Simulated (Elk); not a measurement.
# GaP (F-43m): loss function against momentum transfer

```
Ga P
1.0
     0.00000    2.72525    2.72525
     2.72525    0.00000    2.72525
     2.72525    2.72525    0.00000
Ga P
1 1
Direct
  0.00000 0.00000 0.00000
  0.75000 0.75000 0.75000
```

The conventional cell has a = 5.451 Å, b = 5.451 Å, c = 5.451 Å, α = 90.00°, β = 90.00°, γ = 90.00°. Ga (atom 1) is surrounded by 4 P at 2.36 Å. P (atom 2) is surrounded by 4 Ga at 2.36 Å.

Level of theory, where no other is named: LDA, all-electron APW+lo in Elk 11.2.3 with local patches, scalar-relativistic. k mesh 8×8×8, line width of 0.136 eV, RKmax 7.5. Cell and positions are as listed in the database, not relaxed.

Random-phase approximation with local fields up to 2.2 bohr⁻¹ and an energy cutoff (emaxrf) of 41 eV, q along [110], window to 30 eV, curves smoothed by a further Gaussian of 0.3 eV.

(1) Where does the highest loss peak inside the window lie at each momentum transfer?

(2) Tabulate −Im 1/ε(q, E).

Answers

(1) 

```csv
q (Å⁻¹),peak (eV),height
0.408,16.61,2.47
0.815,20.19,2.15
1.223,22.86,1.50
```

The highest peak can change from one feature to another as q grows.

(2) 

```csv
E (eV),q = 0.41,q = 0.82,q = 1.22
0.8,0.001,0.001,0.001
1.4,0.002,0.002,0.002
2.0,0.004,0.003,0.003
2.6,0.009,0.008,0.008
3.2,0.021,0.017,0.018
3.8,0.032,0.034,0.030
4.4,0.045,0.050,0.053
5.0,0.070,0.070,0.067
5.6,0.080,0.092,0.068
6.2,0.105,0.110,0.097
6.8,0.144,0.146,0.124
7.4,0.140,0.186,0.146
8.0,0.139,0.204,0.169
8.6,0.183,0.222,0.186
9.2,0.244,0.272,0.216
9.8,0.303,0.326,0.263
10.4,0.367,0.326,0.297
11.0,0.392,0.330,0.315
11.6,0.430,0.417,0.361
12.2,0.511,0.451,0.442
12.8,0.640,0.464,0.467
13.4,0.845,0.509,0.458
14.0,1.076,0.499,0.451
14.6,1.465,0.592,0.417
15.2,1.884,0.745,0.415
15.8,2.217,0.963,0.462
16.4,2.442,1.218,0.562
17.0,2.390,1.319,0.591
17.6,2.331,1.551,0.638
18.2,2.105,1.736,0.666
18.8,1.851,1.766,0.737
19.4,1.770,1.938,0.876
20.0,1.574,2.126,0.970
20.6,1.394,2.003,1.126
21.2,1.215,1.674,1.170
21.8,0.872,1.380,1.257
22.4,0.685,1.082,1.400
23.0,0.639,1.072,1.487
23.6,0.550,0.856,1.354
24.2,0.514,0.773,1.248
24.8,0.411,0.638,1.256
25.4,0.360,0.535,1.118
26.0,0.332,0.468,0.900
26.6,0.327,0.424,0.799
27.2,0.312,0.383,0.684
27.8,0.353,0.421,0.676
28.4,0.251,0.309,0.563
29.0,0.196,0.243,0.438
29.6,0.216,0.264,0.424
```

Caveats: semilocal gaps are low, and what follows the gap (onsets, screening, light masses) shifts with it; filled d bands lie too high at this level, so their transitions start too early; this read-out of Elk was held against a second program or published values on a few crystals only; spectra summed at the mesh points alone; local fields cut at few waves; the k mesh is coarse, so small wiggles aren't features, and a higher peak can lie above the window.

Time and hardware: 3 timed runs behind this (inputs of 2 atoms) took 4.2 to 5.3 min of wall time each, on one thread of Intel Xeon 6975P-C (Granite Rapids). Launch command: `OMP_NUM_THREADS=1 elk`. The hosts were shared with other jobs, which can slow a run.
